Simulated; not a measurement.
# CsAu: a relaxation

Wanted: a converged relaxation for CsAu, and a check of what comes out. The structure is shown as the input types it.

Method: DFT, r2SCAN, PAW with the program's default frozen-core files, scalar-relativistic.

### Step 1. The system as given

The structure is cubic, space group Pm-3m (No. 221). Conventional cell: a = 4.258 Å, b = 4.258 Å, c = 4.258 Å, α = 90.00°, β = 90.00°, γ = 90.00°. Cs (site symmetry m-3m) is surrounded by 8 Au at 3.69 Å. Au (site symmetry m-3m) has 8 Cs at 3.69 Å in its first shell of neighbours.

Coordinates:

```xyz
2
Lattice="4.2580 0.0000 0.0000 0.0000 4.2580 0.0000 0.0000 0.0000 4.2580" Properties=species:S:1:pos:R:3 pbc="T T T"
Cs    2.1290    2.1290    2.1290
Au    0.0000    0.0000    0.0000
```

### Step 2. Running it

input.yaml reads:

```yaml
crystal:
  lattice:
    - [4.258, 0.0, 0.0]
    - [0.0, 4.258, 0.0]
    - [0.0, 0.0, 4.258]
  atoms:
    - { symbol: Cs, position: [0.5, 0.5, 0.5], spin: 2.0 }
    - { symbol: Au, position: [0.0, 0.0, 0.0] }
kpoints:
  mp_grid: { grid: [10, 10, 10] }
scf:
  occupations: { method: fermi_dirac, width: 0.05 }
  max_iter: 60
hamiltonian:
  xc: r2scan
  pseudopotentials: { kind: paw }
output:
  forces: true
  stress: true
relax:
  f_tol: 0.005
  max_steps: 50
  cell: {}
```

Launch:

```bash
$ dft run input.yaml --threads 1 --pin off --max-ram 2048MiB --backend cpu --events-out ev --progress --plain --runs-dir out
```

Standard output:

```text
Error: inconsistent input (magnetization.spin_polarized): false but per-atom `spin:`, `per_species`, `initial_magnetization`, `magnetic_field`, or `spin_locking` is set
```

Run time: 0.03 s. Hardware: 1 thread of Arm Neoverse V1, shared host; peak memory 0.031 GiB.

### Step 3. What went wrong

The program refused the input before any cycle. The line that matters: «inconsistent input (magnetization.spin_polarized): false but per-atom `spin:`, `per_species`, `initial_magnetization`, `magnetic_field`, or `spin_locking` is set»

Starting moments are given, but spin polarisation is off.

Fix: switch spin polarisation on, or remove the moments.

### Step 4. The mended run

Besides the cure, the input differs in scf.max_iter.

Edit input.yaml of step 2 so:

```diff
@@ -6,3 +6,3 @@
   atoms:
-    - { symbol: Cs, position: [0.5, 0.5, 0.5], spin: 2.0 }
+    - { symbol: Cs, position: [0.5, 0.5, 0.5] }
     - { symbol: Au, position: [0.0, 0.0, 0.0] }
@@ -12,3 +12,2 @@
   occupations: { method: fermi_dirac, width: 0.05 }
-  max_iter: 60
 hamiltonian:
```

Launch:

```bash
$ dft run input.yaml --threads 1 --pin off --max-ram 2048MiB --backend cpu --events-out ev --progress --plain --runs-dir out
```

From the output:

```text
[...]
Basis set: ecut = 500 eV, 1935 PW (Γ), exchange–correlation on 128×128×128 points (64 copies of the dense FFT grid, shifted against one another)
[...]
k-points: 56 of 1000
[...]
SCF iter   1: F=—  HF=-18850.150987 eV  |F-HF|=—  |Δ(HF+E_count)|=         —  Δρ=7.76e-3  dr2=7.64e-2  dr2_τ=2.49e-2  ethr=1.77e-3  ⟨swp⟩=6.2  Hψ=5410  notcnv=0
preconditioner: auto → Resta (q_TF=auto, 2.304 Å⁻¹)  ε∞=5.1  [insulator: Δε(μ)=1.395 eV  Ē_g=8.845 eV  σ=0.050 eV  W_gap=1.00  n_scr=18 (ndim 8)  ℏωp=17.9 eV  f_vac=0.000  D(μ)=0.00/eV (n_scr^D=0)  ε∞_Penn≈5.1]
SCF iter   2: F=—  HF=-18850.152515 eV  |F-HF|=—  |Δ(HF+E_count)|=   1.53e-3  Δρ=2.38e-3  dr2=5.88e-3  dr2_τ=2.17e-3  ethr=2.73e-4  ⟨swp⟩=2.3  Hψ=1994  notcnv=0
[...]
relax step   1: F+E_penalty+E_count = -18850.15147211 eV  Δ(F+E_penalty+E_count) = +0.000e0 eV  max|allowed force component| = 1.052e-30 eV/Å  Δτ_max = 0.0000 Å  P = +0.166 GPa  Ω = 77.200 Å³  (6 SCF iters, dr2 threshold 1.00e-7 eV, accepted)
[...]
relax step   2: F+E_penalty+E_count = -18850.15171731 eV  Δ(F+E_penalty+E_count) = -2.452e-4 eV  max|allowed force component| = 8.020e-30 eV/Å  Δτ_max = 0.0000 Å  P = +0.102 GPa  Ω = 77.538 Å³  energy of the carried Pulay correction = -3.673e-5 eV  (5 SCF iter
[...]
relax step   3: F+E_penalty+E_count = -18850.15183285 eV  Δ(F+E_penalty+E_count) = -1.155e-4 eV  max|allowed force component| = 3.040e-31 eV/Å  Δτ_max = 0.0000 Å  P = +0.002 GPa  Ω = 78.077 Å³  energy of the carried Pulay correction = -9.492e-5 eV  (6 SCF iter
[...]
SCF iter   5: F=—  HF=-18850.151928 eV  |F-HF|=—  |Δ(HF+E_count)|=   1.26e-9  Δρ=4.99e-7  dr2=2.99e-10  dr2_τ=2.54e-11  ethr=3.25e-12  ⟨swp⟩=2.0  Hψ=1736  notcnv=0
SCF iter   6: F=-18850.151928 eV  HF=-18850.151928 eV  |F-HF|=3.64e-12  |Δ(HF+E_count)|=  1.60e-10  Δρ=9.54e-8  dr2=6.31e-12  dr2_τ=6.95e-13  ethr=1.00e-12  ⟨swp⟩=4.9  Hψ=5074  notcnv=0
[...]
relax step   4: F+E_penalty+E_count = -18850.15192840 eV  Δ(F+E_penalty+E_count) = -9.555e-5 eV  max|allowed force component| = 5.259e-31 eV/Å  Δτ_max = 0.0000 Å  P = +0.004 GPa  Ω = 78.077 Å³  stress off target by 3.64e-3 GPa  SCF on the basis re-selected at 
[...]
SCF converged after 6 iterations
Free energy (F): -18850.151928 eV
[...]
E sigma→0 (E₀):  -18850.151928 eV
Fermi energy:    7.436397 eV
[...]
  P = ⅓ Tr σ = 0.0036 GPa (0.036 kbar)
--- Relaxed structure (3 steps of the walk, 3 accepted, 1 SCFs on fresh bases) ---
[...]
```

Wall time 38 s (1 thread of Arm Neoverse V1, shared host); peak memory 0.54 GiB.

### Step 5. What came out

```
                           quantity                              value
                          first try                            refused
                              cause  moments without spin polarisation
                         second try                          converged
energy (zero set by the potentials)                     -18850.1519 eV
                           pressure                           0.00 GPa
                    gap on the mesh                            1.32 eV
                      largest force                         0.000 eV/Å
```

What this shows: The mended input goes through. 
